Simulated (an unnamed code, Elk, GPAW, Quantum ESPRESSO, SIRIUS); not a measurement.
## Equation of state of Hf under PBEsol

```cif
data_structure
_symmetry_space_group_name_H-M 'P 1'
_symmetry_Int_Tables_number 1
_cell_length_a 3.1396
_cell_length_b 3.1396
_cell_length_c 3.1396
_cell_angle_alpha 60.000
_cell_angle_beta 60.000
_cell_angle_gamma 60.000
_cell_volume 21.88
loop_
_atom_site_label
_atom_site_type_symbol
_atom_site_fract_x
_atom_site_fract_y
_atom_site_fract_z
_atom_site_occupancy
Hf1 Hf 0.00000 0.00000 0.00000 1
```

This isn't the form of Hf at room conditions, which is hcp.

The cell was scaled at fixed shape and fractions and run with Quantum ESPRESSO, GBRV 1.5 PBEsol, cutoff 612 eV; PBEsol, k mesh 10 × 10 × 10 on the cell of 1 atom, fermi-dirac occupations of 0.05 eV, no spin polarisation, no spin-orbit coupling. Energies are those that the program minimises, any entropy of the smearing included. For a metal such a mesh isn't converged to the digits shown.

```tsv
V (Å³/atom)	energy over the lowest row (meV/atom)
20.5692	18.86
21.0068	5.92
21.4445	0.00
21.8821	0.50
22.3197	6.86
22.7574	?
23.1950	34.84
```

Q: Fit the third-order Birch-Murnaghan form, give V0, B0 and B′, and predict the energy left open.

A: With y = (V0/V)^(2/3), E = E0 + (9 V0 B0/16) [(y - 1)³ B′ + (y - 1)² (6 - 4y)]. Least squares through the rows shown give V0 = 21.6250 Å³/atom, E0 = -0.52 meV, B0 = 111.3 GPa (1 eV/Å³ = 160.218 GPa) and B′ = 3.81, with a largest miss of 0.02 meV. At V = 22.7574 the form with these constants gives 18.45 meV; the run gave 18.42 meV an atom. Other set-ups at this level, from all their volumes (Å³/atom, GPa): Elk, all-electron APW+lo, large basis: V0 21.539, B0 111.6; GPAW, PAW data sets generated for this functional: V0 21.642, B0 112.1; the unnamed code, all-electron LAPW, scalar-relativistic: V0 21.549, B0 111.3; SIRIUS, PseudoDojo 0.4.1 PBEsol standard (scalar relativistic): V0 21.624, B0 111.4.

Wall time of the runs: PBEsol equation of state in the unnamed code, 33 s on one thread. They ran on AMD EPYC 7R43 (Zen 3) or Arm Neoverse V2. The hosts were shared, and the unnamed code was a development build. Quantum ESPRESSO was version 7.5.
